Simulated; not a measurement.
Runs of the program on Mg2Ge. It takes space group Fm-3m (No. 225, cubic). Conventional cell: a = 6.378 Å, b = 6.378 Å, c = 6.378 Å, α = 90.00°, β = 90.00°, γ = 90.00°. Ge (site symmetry m-3m) is surrounded by 8 Mg at 2.76 Å. Around Mg (site symmetry -43m) lie 4 Ge at 2.76 Å.

```csv
task,level,cutoff (eV),points for each segment of the path,gap on the mesh (eV),pressure (GPa)
single point,r2SCANh,500,-,0.77,-0.5
single point,r2SCAN0,500,-,1.32,(b)
single point,HF,420,-,(c),3.0
single point,r2SCAN50,500,-,2.26,-1.2
band structure,HSE06,420,4,0.52,0.0
single point,B3LYP,420,-,1.25,0.7
band structure,HSE03,420,4,0.39,(a)
band structure,HSEsol,420,4,0.48,-1.0
```

Alike in all rows: potentials or basis built-in PAW; no spin polarisation; cell as given; k mesh 4 × 4 × 4; smearing fermi-dirac 0.05 eV; the mesh is coarse, so values aren't converged.

Fill in the values left out.

(a) 0.1; (b) -0.8; (c) 4.97.

Caveats: all runs use coarse meshes; the PAW data sets come from PBE, with cores solved anew for the run's functional, which leaves a small shift of forces and pressure; the thresholds are loose for stress.

A k mesh can miss the band edges, and the runs leave out spin-orbit coupling on Ge.

Cost: 8 timed runs behind this (inputs of 3 atoms) took 11 s to 5.1 min of wall time each (median 30 s), on 2 threads of AMD EPYC 7571 or Arm Neoverse V1. Of these: B3LYP single point, 11 s; HSEsol band structure, 5.1 min. The times give a sense of scale, and aren't a controlled comparison. The hosts were shared, so the times are rough. The program was a development build.
